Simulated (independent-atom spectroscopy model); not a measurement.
Calculated for a thin film: kinematic factor at the mean atomic weight, Rutherford cross section in the laboratory frame with L'Ecuyer screening, area = atoms × cross section. Energy loss, isotope splitting and nuclear resonances are left out, resolution is ideal, and atoms about as light as the ion give no peak. Conditions: 2 MeV ⁴He ions, scattering angle 150°.

Task: Which composition gives this spectrum?

```csv
energy (keV),relative intensity
900,3.4
1787,45.3
1861,100.0
```

In this model the signal per atom, relative to the largest, is 0.0113 for the peak at 900, 0.453 for the peak at 1787, 1.00 for the peak at 1861.

A. CsPbF₃
B. Cs₂PbF
C. Cs₂PbF₃
D. Cs₂Pb₂F₃

Result: A. Assignments: 900 F, 1787 Cs, 1861 Pb. Intensity over signal per atom gives F 3.4/0.0113 ≈ 300, Cs 45.3/0.453 ≈ 100, Pb 100.0/1.00 ≈ 100, in the ratio 3 : 1 : 1.
